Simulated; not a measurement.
**Point defect: O interstitial in C**

All numbers below come from DFT PBE+D3(BJ), scalar-relativistic, plane waves, PAW. (420 eV cutoff, 4×4×4 k-mesh, shifted by half a step, Gaussian smearing of 0.01 eV, no spin polarisation)

Host crystal, relaxed:

```
C
1.0
     2.13468   -1.23246   -0.01079
     2.13468    1.23246   -0.01079
    -1.40161    0.00000    3.38107
C
2
Direct
  0.83337 0.83337 0.00011
  0.16663 0.16663 0.99989
```

Supercell of 18 atoms, rows in host cell vectors: -2 1 -1; 1 -2 -1; -1 -1 1. Atoms relax at the host's cell, keeping the symmetry that the supercell leaves at the site. The cell is small, so energies carry finite-size errors of tenths of an eV. The host is a metal.

Defect: O interstitial at (0.250, 0.417, 0.562) of the host cell, charge 0.

Question: Give the relaxed supercell.

Answer:
```xyz
19
Lattice="-0.7331 3.6974 -3.3703 -0.7331 -3.6974 -3.3703 -5.6710 0.0000 3.4027" Properties=species:S:1:pos:R:3 pbc="T T T"
C    -1.4285   -1.2286   -3.2165
C    -4.9458    0.0109    0.0616
C    -0.7179    0.0108    0.1851
C    -2.8181    1.2469   -0.0358
C    -4.9289   -2.4161   -0.0455
C    -1.4285    1.2503   -3.2168
C    -2.8181   -1.2253   -0.0360
C    -4.9290    2.4377   -0.0458
C    -3.5471    0.0108   -3.3508
C    -5.6557   -1.2267    0.0950
C    -3.5335    0.0108   -0.0228
C    -6.3415    0.0108   -3.2417
C    -2.1497   -2.4206   -3.3288
C    -4.2578    1.2506   -3.4337
C    -5.6558    1.2483    0.0946
C    -2.1497    2.4422   -3.3291
C    -4.2579   -1.2290   -3.4335
C    -2.1442    0.0108   -3.1927
O    -7.0285    0.0108   -1.9911
```
Around the defect: 2 C at 1.43 Å. The run ended with a moment of 0.00 μB (no spin polarisation).

Wall times, where recorded: PBE+D3(BJ) single point (18 atoms), 6 s on 4 threads of Intel Xeon Platinum 8259CL (Skylake/Cascade Lake); PBE+D3(BJ) relaxation (19 atoms), 2 min on 4 threads of AMD EPYC 7R43 (Zen 3). Launch command of the longer: `dft run input.yaml --threads 4 --pin off --max-ram 10240MiB --backend cpu --events-out ev --progress --plain --runs-dir out`. Each time covers all that its run computed. The machines were shared, so the times are rough. The program was a development build.
